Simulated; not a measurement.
# SrFe2P2: a trial structure relaxed, part 2 of 2

Aim: relax SrFe2P2 from this start, structure listed in a database for this formula (I4/mmm, No. 139), and see where it ends.

DFT PBE, scalar-relativistic, plane waves, PAW.

### 4 Relaxing cell and atoms

File input.yaml:

```yaml
crystal:
  lattice:
    - [-1.9063411174, 1.9063411174, 5.6814718558]
    - [1.9063411174, -1.9063411174, 5.6814718558]
    - [1.9063411174, 1.9063411174, -5.6814718558]
  atoms:
    - { symbol: Sr, position: [0.0, 0.0, 0.0] }
    - { symbol: Fe, position: [0.75, 0.25, 0.5] }
    - { symbol: Fe, position: [0.25, 0.75, 0.5] }
    - { symbol: P, position: [0.6538962513, 0.6538962513, 0.0] }
    - { symbol: P, position: [0.3461037487, 0.3461037487, 0.0] }
basis:
  ecutwfc: 420
kpoints:
  mp_grid: { grid: [14, 14, 14] }
hamiltonian:
  xc: pbe
scf:
  occupations: { method: gaussian, width: 0.1 }
output:
  forces: true
  stress: true
  eigenvalues: true
relax:
  adjacent_minimum: "off"
  f_tol: 0.01
  max_steps: 80
  cell: { stress_tol: 0.05 }
```

Command:

```console
> dft run input.yaml --threads 1 --pin off --max-ram 2560MiB --backend cpu --events-out ev --progress --plain --runs-dir out
```

Output:

```text
Warning: RAYON_NUM_THREADS=1 ignored (pool sized by the plan → 1); use --threads N
basis.fft_grid_basis auto: the FFT boxes are laid along the combinations [[1, 0, 1], [0, 1, 1], [0, 0, 1]] of the cell's own vectors, 3.813, 3.813 and 6.289 Å long. The dense box has 27×27×45 points. Along the cell's own vectors, as sized, it would have 45×45×45, 2.78 times as many. Of the 16 symmetry operations that the crystal satisfies within crystal.symmetry.tolerance (time reversal apart; of a slab, those that keep its plane) the dense box along the cell's own vectors carries 16, and the one as laid loses 12 of those. basis.fft_grid_basis: typed keeps the cell's own vectors: state it where this run's energies or levels are differenced outside the engine with another run's, or held beside a run that keeps those vectors.
Engine: dft, aarch64-unknown-linux-gnu
Pseudopotentials: kind: paw
Pseudopotential: Sr, paw, valence charge 10, recommended cutoff 420 eV (normal), Sr.paw
Pseudopotential: Fe, paw, valence charge 16, recommended cutoff 420 eV (normal), Fe.paw
Pseudopotential: P, paw, valence charge 5, recommended cutoff 420 eV (normal), P.paw
Functional definition: PBE
  parameter kappa = 0.804
  parameter beta = 0.06672455060314922
  exchange = pbe_x(kappa = kappa, mu = beta*pi^2/3)
  correlation = pbe_c(beta = beta)
Crystal: 5 atoms, lattice volume = 82.589 Å³
Basis set: ecut = 420 eV, 1623 PW (Γ), FFT grids on a1+a3, a2+a3, a3, exchange–correlation on 54×54×90 points (8 copies of the dense FFT grid, shifted against one another)
Bands: 32, of which v1, the nominal top of the filled ones, is band 26 counted from 1 (25 counted from 0)
Symmetry: 16 space group operations
Space group: I4/mmm (ITA 139), of the structure as read, at distance tolerance 4.4e-5 Å
k-points: 244 of 2744
Non-local potential: Sr, projectors of the file, l = 0: 3, l = 1: 2, l = 2: 2
Non-local potential: Fe, projectors of the file, l = 0: 3, l = 1: 2, l = 2: 3, l = 3: 1
Non-local potential: P, projectors of the file, l = 0: 2, l = 1: 2, l = 2: 2
PAW form: soft (Blöchl's): semilocal exchange-correlation on the pseudo side does not see the compensation charge
PAW one-centre angular grid: Sr, 110 points (default); XC on 64 Gauss nodes
PAW one-centre angular grid: Fe, 590 points (default); XC on 64 Gauss nodes
PAW one-centre angular grid: P, 110 points (default); XC on 64 Gauss nodes
Initial density: superposition of atomic densities (neutral atoms: chi_scale 0, normalization atom), corrected by the library's trained network
Initial wavefunctions: pseudopotential atomic-orbital guess
Functional: x = pbe(κ = 0.804, μ = 0.2195149727645171), c = pbe(β = 0.06672455060314922)
SCF iter   1: F=—  HF=-14020.779435 eV  |F-HF|=—  |Δ(HF+E_count)|=         —  Δρ=3.60e-3  dr2=1.36e-2  ethr=1.77e-3  ⟨swp⟩=8.0  Hψ=39644  notcnv=0
preconditioner: auto → Kerker (q_TF=auto, 2.526 Å⁻¹)  [metal: Δε(μ)=0.007 eV  Ē_g=8.361 eV  σ=0.100 eV  W_gap=0.04  n_scr=24 (ndim 8)  ℏωp=23.8 eV  f_vac=0.000  D(μ)=2.64/eV (n_scr^D=24)]
SCF iter   2: F=—  HF=-14020.782503 eV  |F-HF|=—  |Δ(HF+E_count)|=   3.07e-3  Δρ=1.26e-3  dr2=6.66e-4  ethr=2.61e-5  ⟨swp⟩=2.1  Hψ=12525  notcnv=0  defer=21
SCF iter   3: F=—  HF=-14020.782467 eV  |F-HF|=—  |Δ(HF+E_count)|=   3.65e-5  Δρ=5.86e-4  dr2=2.01e-4  ethr=1.28e-6  ⟨swp⟩=2.3  Hψ=11673  notcnv=0  defer=21
SCF iter   4: F=—  HF=-14020.782475 eV  |F-HF|=—  |Δ(HF+E_count)|=   8.10e-6  Δρ=1.48e-4  dr2=1.89e-5  ethr=3.87e-7  ⟨swp⟩=2.0  Hψ=10997  notcnv=0  defer=21
SCF iter   5: F=—  HF=-14020.782475 eV  |F-HF|=—  |Δ(HF+E_count)|=   5.79e-8  Δρ=6.82e-5  dr2=5.19e-6  ethr=3.63e-8  ⟨swp⟩=2.0  Hψ=10107  notcnv=0  defer=21
SCF iter   6: F=—  HF=-14020.782475 eV  |F-HF|=—  |Δ(HF+E_count)|=   3.67e-7  Δρ=1.63e-5  dr2=6.62e-7  ethr=9.97e-9  ⟨swp⟩=1.5  Hψ=8596  notcnv=0  defer=21
SCF iter   7: F=-14020.782475 eV  HF=-14020.782475 eV  |F-HF|=7.02e-8  |Δ(HF+E_count)|=   4.10e-8  Δρ=7.43e-6  dr2=8.94e-8  ethr=1.92e-10  ⟨swp⟩=10.8  Hψ=40647  notcnv=0
SCF 1 converged in 7 iterations: F = -14020.782475 eV  dr2 = 8.94e-8
relax step   1: F+E_penalty+E_count = -14020.78247523 eV  Δ(F+E_penalty+E_count) = +0.000e0 eV  max|allowed force component| = 6.829e-3 eV/Å  Δτ_max = 0.0000 Å  P = +0.053 GPa  Ω = 82.589 Å³  (7 SCF iters, dr2 threshold 1.00e-7 eV, accepted)
Crystal: 5 atoms, lattice volume = 82.720 Å³
Initial density: handed on by an earlier stage of this run
Initial wavefunctions: those handed on with the density
iter 1 solved again at ethr=1.08e-7 eV; its pass at ethr=3.10e-3 eV (dr2=5.61e-5 eV) is discarded
SCF iter   1: F=—  HF=-14020.782504 eV  |F-HF|=—  |Δ(HF+E_count)|=         —  Δρ=2.56e-4  dr2=4.76e-5  ethr=1.08e-7  ⟨swp⟩=3.0  Hψ=44320  notcnv=0
preconditioner: auto → Kerker (q_TF=auto, 2.525 Å⁻¹)  [metal: Δε(μ)=0.003 eV  Ē_g=8.360 eV  σ=0.100 eV  W_gap=0.02  n_scr=24 (ndim 8)  ℏωp=23.8 eV  f_vac=0.000  D(μ)=2.67/eV (n_scr^D=24)]
SCF iter   2: F=—  HF=-14020.782505 eV  |F-HF|=—  |Δ(HF+E_count)|=   7.47e-7  Δρ=1.04e-4  dr2=1.14e-5  ethr=9.15e-8  ⟨swp⟩=1.9  Hψ=9227  notcnv=0
SCF iter   3: F=—  HF=-14020.782492 eV  |F-HF|=—  |Δ(HF+E_count)|=   1.28e-5  Δρ=3.06e-5  dr2=1.44e-6  ethr=2.19e-8  ⟨swp⟩=2.1  Hψ=10342  notcnv=0
SCF iter   4: F=—  HF=-14020.782492 eV  |F-HF|=—  |Δ(HF+E_count)|=   4.57e-7  Δρ=1.50e-5  dr2=2.83e-7  ethr=2.78e-9  ⟨swp⟩=2.0  Hψ=10832  notcnv=0
iter 5 did not close the SCF: its close was put off for the readings that it lacked (scf_convergence_deferred on its scf_iter line)
SCF iter   5: F=-14020.782492 eV  HF=-14020.782492 eV  |F-HF|=4.31e-9  |Δ(HF+E_count)|=   2.49e-8  Δρ=4.64e-6  dr2=1.64e-8  ethr=5.45e-10  ⟨swp⟩=2.0  Hψ=8855  notcnv=0
SCF iter   6: F=-14020.782492 eV  HF=-14020.782492 eV  |F-HF|=2.31e-9  |Δ(HF+E_count)|=  6.18e-10  Δρ=2.68e-6  dr2=3.43e-9  ethr=3.16e-11  ⟨swp⟩=4.4  Hψ=34940  notcnv=0
SCF 2 converged in 6 iterations: F = -14020.782492 eV  dr2 = 3.43e-9
relax step   2: F+E_penalty+E_count = -14020.78249174 eV  Δ(F+E_penalty+E_count) = -1.652e-5 eV  max|allowed force component| = 6.043e-3 eV/Å  Δτ_max = 0.0019 Å  P = -0.030 GPa  Ω = 82.720 Å³  energy of the carried Pulay correction = -2.980e-5 eV  (6 SCF iters, dr2 threshold 3.26e-8 eV, accepted)
Initial wavefunctions: pseudopotential atomic-orbital guess (no wavefunctions were taken with the density)
iter 1 solved again at ethr=6.59e-6 eV; its pass at ethr=3.10e-3 eV (dr2=3.43e-3 eV) is discarded
SCF iter   1: F=—  HF=-14020.782486 eV  |F-HF|=—  |Δ(HF+E_count)|=         —  Δρ=6.34e-5  dr2=1.08e-7  ethr=6.59e-6  ⟨swp⟩=3.3  Hψ=57072  notcnv=0
eigensolver tolerance schedule: the retry pair's looser diagonalisation over-reported the residual by 31751.83 of it (diagonalisation noise at an unbounded share of the residual, at the tolerance the schedule requests for it); recorded, not acted on — ethr = c·dr2/N_el stays at c = 1.0e-1
preconditioner: auto → Kerker (q_TF=auto, 2.525 Å⁻¹)  [metal: Δε(μ)=0.003 eV  Ē_g=8.361 eV  σ=0.100 eV  W_gap=0.02  n_scr=24 (ndim 8)  ℏωp=23.8 eV  f_vac=0.000  D(μ)=2.67/eV (n_scr^D=24)]
SCF iter   2: F=—  HF=-14020.782518 eV  |F-HF|=—  |Δ(HF+E_count)|=   3.15e-5  Δρ=3.25e-5  dr2=4.10e-8  ethr=2.07e-10  ⟨swp⟩=4.4  Hψ=24422  notcnv=0
SCF iter   3: F=—  HF=-14020.782523 eV  |F-HF|=—  |Δ(HF+E_count)|=   5.62e-6  Δρ=1.28e-5  dr2=4.72e-9  ethr=7.88e-11  ⟨swp⟩=1.8  Hψ=9471  notcnv=0
SCF iter   4: F=—  HF=-14020.782525 eV  |F-HF|=—  |Δ(HF+E_count)|=   1.06e-6  Δρ=4.88e-7  dr2=3.00e-10  ethr=9.08e-12  ⟨swp⟩=2.1  Hψ=10900  notcnv=0
SCF iter   5: F=—  HF=-14020.782525 eV  |F-HF|=—  |Δ(HF+E_count)|=  4.82e-10  Δρ=2.43e-7  dr2=1.10e-10  ethr=1.00e-12  ⟨swp⟩=1.3  Hψ=8001  notcnv=0
SCF iter   6: F=-14020.782525 eV  HF=-14020.782525 eV  |F-HF|=5.46e-12  |Δ(HF+E_count)|=  1.82e-12  Δρ=1.44e-7  dr2=1.47e-11  ethr=1.00e-12  ⟨swp⟩=7.3  Hψ=36339  notcnv=0
SCF 3 converged in 6 iterations: F = -14020.782525 eV  dr2 = 1.47e-11
relax step   3: F+E_penalty+E_count = -14020.78252452 eV  Δ(F+E_penalty+E_count) = -3.277e-5 eV  max|allowed force component| = 6.011e-3 eV/Å  Δτ_max = 0.0000 Å  P = -0.029 GPa  Ω = 82.720 Å³  stress off target by 4.55e-2 GPa  SCF on the basis re-selected at this cell (its energy is not comparable with the rows above)  (6 SCF iters)
basis re-selected at this cell: Δ(F+E_penalty+E_count) = -3.277e-5 eV, ΔP = +0.001 GPa vs the last step (what re-selecting the basis moved, of the pressure what is left beyond the Pulay correction that the steps carried, after the strain that the cell walked since its last selection, with what the two solves' SCF thresholds leave and, on support functions, any second-order correction that the steps lacked; it is no measure of the basis error at this ecutwfc). This SCF's stress stands 4.55e-2 GPa from its target on what of the cell is left free (relax.cell.stress_tol is 5.00e-2 GPa) and its largest allowed force component is 6.01e-3 eV/Å (relax.f_tol is 1.00e-2 eV/Å): within both
SCF converged after 6 iterations
Free energy (F): -14020.782525 eV
Harris-Foulkes:  -14020.782525 eV  (|F-HF|=5.46e-12)
Internal energy: -14020.769151 eV  (E = F + TS)
E sigma→0 (E₀):  -14020.775838 eV
Entropy (-TS):   -0.013373 eV (-2.675 meV/atom)
Fermi energy:    12.396753 eV
--- Per-component energies (eV) ---
  E_band       = -615.953484
  E_kinetic    = 1107.615429
  E_local      = -7686.713701  (includes V_loc(G=0)·N_el)
  E_nonlocal   = 697.656930
  E_hartree    = 3255.711658
  E_xc         = -538.675102
  E_vxc        = -596.111358  (∫ρ·V_xc dr)
  E_paw        = -6563.272282  (= ΣΔE_a)
  E_vpaw       = -649.826115  (= ΣTr[D̂ρ^β])
  E_aug_tail   = 0.001737  (compensation charges beyond the density's cutoff)
  E_ewald      = -4293.093821
  E_smearing   = -0.013373  (= −TS)
  E_closure    = 0.000000  (closes the sum)
  Σ components = -14020.782525   (vs F -14020.782525, Δ=0.00e0)
--- Forces (eV/Å), atoms counted from 1 ---
  atom   1  Sr     0.00000000     0.00000000     0.00000000
  atom   2  Fe    -0.00000000     0.00000000     0.00000000
  atom   3  Fe    -0.00000000     0.00000000     0.00000000
  atom   4  P      0.00000000     0.00000000    -0.00601073
  atom   5  P     -0.00000000     0.00000000     0.00601073
  max |Σ_I F_I| component: 1.04e-17 eV/Å
--- Stress (GPa, compression-positive) ---
       -0.045492      -0.000000       0.000000
       -0.000000      -0.045492       0.000000
       -0.000000      -0.000000       0.003893
  P = ⅓ Tr σ = -0.0290 GPa (-0.290 kbar)
--- Band table (eV; the first three rows and the last of 244) ---
  k-point 0: bands = ["-74.2461", "-74.2235", "-40.4884", "-40.4884", "-40.3764", "-40.3764", "-40.1843", "-40.1585", "-22.8534", "-4.9349", "-4.8189", "-4.8189", "-0.1695", "2.1034", "6.7967", "8.2227", "8.5913", "8.5913", "9.2067", "9.2067", "9.5437", "11.6061", "11.7319", "12.0770", "12.3881", "12.3881", "13.0550", "13.3773", "15.3292", "15.3292", "15.9465", "16.2716"]
  k-point 1: bands = ["-74.2455", "-74.2240", "-40.4891", "-40.4823", "-40.3828", "-40.3758", "-40.1837", "-40.1591", "-22.8511", "-4.9272", "-4.8431", "-4.8345", "-0.0769", "2.0924", "6.8947", "8.2707", "8.4395", "8.6143", "9.0070", "9.2265", "9.6123", "11.5692", "11.7545", "12.0056", "12.2761", "12.2799", "13.1339", "13.3261", "14.8153", "15.5164", "16.1342", "16.3511"]
  k-point 2: bands = ["-74.2440", "-74.2256", "-40.4913", "-40.4653", "-40.4005", "-40.3743", "-40.1818", "-40.1608", "-22.8446", "-4.9063", "-4.9051", "-4.8780", "0.1838", "2.0679", "7.1301", "8.1175", "8.4135", "8.5002", "8.6794", "9.2619", "9.7598", "11.4876", "11.7759", "11.8310", "11.9992", "12.0581", "13.2030", "13.2502", "14.1822", "15.7435", "15.9920", "16.6684"]
  k-point 243: bands = ["-74.2461", "-74.2235", "-40.4884", "-40.4884", "-40.3764", "-40.3764", "-40.1843", "-40.1585", "-22.8531", "-4.9837", "-4.8185", "-4.8185", "0.2939", "1.5247", "7.0375", "8.4059", "8.4991", "8.4991", "9.2694", "9.2694", "9.5500", "11.1792", "12.1025", "12.3218", "12.5640", "12.5640", "13.0550", "13.1802", "14.2567", "15.3971", "15.3971", "16.3181"]
--- Relaxed structure (2 steps of the walk, 2 accepted, 1 SCFs on fresh bases) ---
  F+E_penalty+E_count = -14020.78252452 eV   max|allowed force component| = 6.011e-3 eV/Å   (the final SCF, on the basis selected at the relaxed cell)
  cell:  # Å, volume = 82.7196 Å³
    - [-1.9064171076605443, 1.9064171076605443, 5.690004787340002]
    - [1.9064171076605443, -1.9064171076605443, 5.690004787340002]
    - [1.9064171076605443, 1.9064171076605443, -5.690004787340002]
  atoms:
    - { symbol: Sr, position: [-2.6193590348446615e-35, 3.758005783538722e-35, 8.208489370196433e-36] }
    - { symbol: Fe, position: [0.75, 0.25000000000000006, 0.5] }
    - { symbol: Fe, position: [0.25000000000000006, 0.75, 0.5] }
    - { symbol: P, position: [0.6540634040854135, 0.6540634040854135, 1.5964095466663546e-35] }
    - { symbol: P, position: [0.3459365959145866, 0.3459365959145866, 7.111713467173619e-36] }
```

Wall time 2.3 min (1 thread of Arm Neoverse V1, shared host); peak memory 0.71 GiB.

Relaxation path:

| step | E - E(step 1) (eV/cell) | largest force component (eV/Å) | pressure (GPa) | volume (Å³) |
| --- | --- | --- | --- | --- |
| 1 | 0.0000 | 0.0068 | 0.05 | 82.59 |
| 2 | 0.0000 | 0.0060 | -0.03 | 82.72 |
| 3 | -0.0001 | 0.0060 | -0.03 | 82.72 |

Step 1 is the start. Step 3 repeats the geometry before it on a plane-wave basis chosen anew for that cell, so its energy need not be comparable with the rows above.

Lengths and angles in the start's conventional setting:

|  | before | after | change |
| --- | --- | --- | --- |
| a (Å) | 3.813 | 3.813 | 0.0 % |
| b (Å) | 3.813 | 3.813 | 0.0 % |
| c (Å) | 11.363 | 11.380 | +0.2 % |
| volume (Å³/atom) | 16.52 | 16.54 | +0.2 % |
| shortest distance (Å) | 2.197 | 2.197 | 0.0 % |
| space group (0.01 Å) | I4/mmm | I4/mmm | same |

The run keeps the 16 symmetry operations of the start, so it could not have lowered the symmetry.

### 5 Results

This closing draws on all 2 parts. Changes of volume or cell count from the first structure of part 1.

Formation energies count from the elements, computed with the same settings in runs not shown here.

```
                          quantity                                                                       value
               cell (conventional)  a = 3.813 Å, b = 3.813 Å, c = 11.380 Å, α = 90.00°, β = 90.00°, γ = 90.00°
                       space group                                                            I4/mmm (No. 139)
                            volume                                                               16.54 Å³/atom
                   gap on the mesh                                                                none (metal)
formation energy from the elements                                                              -0.847 eV/atom
```

**Reading.** The space group stayed I4/mmm, and from the first guess the volume went from 16.29 to 16.54 Å³/atom. With -0.85 eV/atom it lies under the elements, which doesn't yet make it stable against other compounds of them. A spin-polarised run here lost its starting moments, which speaks against magnetism, though one start doesn't rule it out.
